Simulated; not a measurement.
The system is MgSi.

```
Si Mg
1.0
     2.90839    0.00000    0.00000
     0.00000    2.90839    0.00000
     0.00000    0.00000    4.10343
Si Mg
1 1
Direct
  0.50000 0.50000 0.50000
  0.00000 0.00000 0.00000
```

The cell comes from a database or a generator and needn't be the stable form of this composition.

| Quantity | Value |
| --- | --- |
| Program | unnamed code |
| Task | relaxation of cell and atoms |
| Functional | PBE |
| Potentials or basis | built-in PAW |
| Cutoff | 420 eV (not typed: the program's choice for these potentials) |
| k mesh | 9 × 9 × 7 |
| Occupations | fermi-dirac, width 0.05 eV |
| Spin | no spin polarisation |

At the start: volume 17.35 Å³/atom.

Q: How do energy, volume and symmetry change on relaxing?

A: It ends after 6 steps and the volume is 17.58 Å³/atom (+1.3 %); space group P4/mmm (No. 123, to 0.05 Å).

The path:
```
step  energy change (eV)  largest force (eV/Å)  volume (Å³)
   1              0.0000                0.0000        34.71
   2             -0.0327                0.0000        34.69
   3             -0.0339                0.0000        35.17
   4             -0.0339                0.0000        35.16
   5             -0.0339                0.0000        35.15
   6             -0.0340                0.0000        35.15
```

Final structure:
```yaml
crystal:
  lattice:
    - [2.99643, 0.00000, 0.00000]
    - [0.00000, 2.99643, 0.00000]
    - [0.00000, 0.00000, 3.91502]
  atoms:
    - { symbol: Si, position: [0.50000, 0.50000, 0.50000] }
    - { symbol: Mg, position: [0.00000, 0.00000, 0.00000] }
```

Caveat: the plane-wave basis is chosen anew once the cell has moved, so the energies of steps on either side of that aren't comparable.

A run of the PBE cell relaxation behind this (2 atoms in its input) took 5.4 s of wall time on 2 threads of Intel Xeon Platinum 8488C (Sapphire Rapids), with a peak memory of 0.37 GiB. Command: `dft run input.yaml --threads 2 --pin off --max-ram 5632MiB --backend cpu --events-out ev --progress --plain --runs-dir out`. The host was shared, so the time is rough. The program was a development build.
